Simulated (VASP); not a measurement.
Input of a VASP 6.6.1 run:

POSCAR

```
LiO
1.0
    2.6716060000      0.0000000000      0.0000000000
    0.0000000000      2.6716060000      0.0000000000
    0.0000000000      0.0000000000      2.1318820000
O Li
1 1
Direct
    0.5000000000      0.5000000000      0.5000000000
    0.0000000000      0.0000000000      0.0000000000
```

The input INCAR.step1:

```
  ALGO = Normal
  EDIFF = 1E-5
  ENCUT = 520
  GGA = PE
  ISIF = 2
  ISMEAR = -1
  LASPH = T
  LREAL = F
  LWAVE = T
  NELM = 100
  PREC = Accurate
  SIGMA = 0.05
```

File INCAR.step2:

```
  AEXX = 0.1
  ALGO = Normal
  EDIFF = 1E-6
  ENCUT = 520
  GGA = PE
  HFRCUT = -1
  ISIF = 2
  ISMEAR = -1
  ISTART = 1
  LASPH = T
  LCHARG = F
  LHFCALC = T
  LREAL = F
  LWAVE = F
  NELM = 100
  PREC = Accurate
  PRECFOCK = Fast
  SIGMA = 0.05
```

File KPOINTS:

```
k-points
0
Gamma
  5 5 6
```

Potentials or basis: VASP PAW PBE potentials, release 64 (O, Li_sv).

Command:

```console
$ cat potpaw_PBE.64/O/POTCAR potpaw_PBE.64/Li_sv/POTCAR > POTCAR
$ cp INCAR.step1 INCAR
$ mpirun -np 1 vasp_std > vasp.out
$ cp INCAR.step2 INCAR
$ mpirun -np 1 vasp_std > vasp.out
```

Problem. Predict the band gap on the k mesh.

Solution. None (metal or under the smearing width).

Caveat: the k mesh is coarse (spacing up to 0.49 Å⁻¹), so the values aren't converged, least of all with exact exchange; an odd number of electrons without spin polarisation forces a metal; a magnetic or distorted state may lie lower.

The PBE0(alpha) single point behind this (2 atoms in its input) needed 60 s (wall time) on one MPI rank of Intel Xeon 6975P-C (Granite Rapids). The host was shared with other jobs, which can slow a run.
